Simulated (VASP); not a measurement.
## GdMn2Si2: electric field gradients with PBEsol+U

The system is GdMn2Si2.

```
CELL_PARAMETERS angstrom
-1.96195 1.96195 5.04033
1.96195 -1.96195 5.04033
1.96195 1.96195 -5.04033
ATOMIC_POSITIONS crystal
Gd 0.00000 0.00000 0.00000
Mn 0.75000 0.25000 0.50000
Mn 0.25000 0.75000 0.50000
Si 0.62671 0.62671 0.00000
Si 0.37329 0.37329 0.00000
```

The cell is a database's computed one.

```json
{
  "Program": "VASP 6.6.1",
  "Task": "electric field gradients",
  "Functional": "PBEsol",
  "Potentials or basis": "VASP PAW PBE potentials, release 64 (Gd, Mn_pv, Si)",
  "Cutoff": "700 eV",
  "k mesh": "12 × 12 × 12",
  "Occupations": "fermi-dirac, width 0.05 eV",
  "Spin": "collinear spin, ferromagnetic start",
  "Starting moments": "[7.0, 3.5, 3.5, 0.0, 0.0] μB",
  "Hubbard terms": "Gd f U = 6.0 eV",
  "Further INCAR settings": "ALGO = Normal; EDIFF = 1e-07"
}
```

| Item | Value |
| --- | --- |
| Pressure | -0.8 GPa |
| Largest force | 0.503 eV/Å |
| Band gap on the k mesh | none (metal or under the smearing width) |
| Net moment | 10.41 μB per cell |
| Site moments | Gd +6.88; Mn +1.69; Si -0.08 μB |
| Valence electrons inside the program's atomic spheres | Gd 15.18; Mn 11.90; Si 1.73 |

Forces on the atoms (eV/Å):
```
Gd   0.000  0.000  0.000
Mn   0.000  0.000  0.000
Mn   0.000  0.000  0.000
Si   0.000  0.000 -0.503
Si   0.000  0.000  0.503
```

Stress tensor (GPa, compression positive):
```
-1.72  0.00  0.00
 0.00 -1.72  0.00
 0.00  0.00  1.07
```

Levels at points of the mesh, in eV from the Fermi level:
Spin up:
```csv
k point,band 28,band 29,band 30,band 31,band 32,band 33,band 34,band 35
"(0.00, 0.00, 0.00)",-0.93,-0.79,-0.53,-0.53,-0.47,0.71,2.74,2.74
"(0.50, 0.00, 0.00)",-1.46,-1.46,-1.01,-0.91,0.27,1.65,2.05,2.91
"(0.50, 0.50, 0.00)",-1.81,-1.24,-0.97,-0.73,-0.70,1.03,1.11,3.21
"(0.50, 0.50, 0.50)",-0.55,-0.12,0.13,0.13,0.71,1.25,2.83,3.21
```
Spin down:
```csv
k point,band 18,band 19,band 20,band 21,band 22,band 23,band 24,band 25
"(0.00, 0.00, 0.00)",-1.21,-1.21,-0.24,0.12,0.14,0.85,0.85,1.58
"(0.50, 0.00, 0.00)",-1.70,-0.73,-0.30,0.06,0.07,0.23,0.27,1.17
"(0.50, 0.50, 0.00)",-1.60,-0.88,-0.86,-0.72,0.39,0.63,0.91,0.94
"(0.50, 0.50, 0.50)",-1.51,-1.35,-1.35,0.23,1.35,1.35,1.54,1.90
```

Electric field gradients, principal values (V/Å²):
| atom | Vxx | Vyy | Vzz |
| --- | --- | --- | --- |
| 1 Gd | 57.495 | 57.498 | -114.993 |
| 2 Mn | -2.303 | -2.309 | 4.612 |
| 3 Mn | -2.303 | -2.309 | 4.612 |
| 4 Si | -13.005 | -13.005 | 26.010 |
| 5 Si | -13.005 | -13.005 | 26.010 |

Eigenvalues of the final occupation matrices:
```csv
site,spin,trace,eigenvalues
site 1 f,1,6.93,0.99 0.99 0.99 0.99 0.99 0.99 0.99
site 1 f,2,0.03,0.00 0.00 0.00 0.00 0.00 0.00 0.01
```

It took 41 min on 1 thread of Intel(R) Xeon(R) 6975P-C (Granite Rapids) (shared host), peak memory 1.3 GiB.

Caveat: the PAW data sets were made with another functional, which shifts forces and pressure a little; spin-orbit coupling is left out, which moves the levels of the heavy elements. The state reached can hang on the start; a lower one may exist.
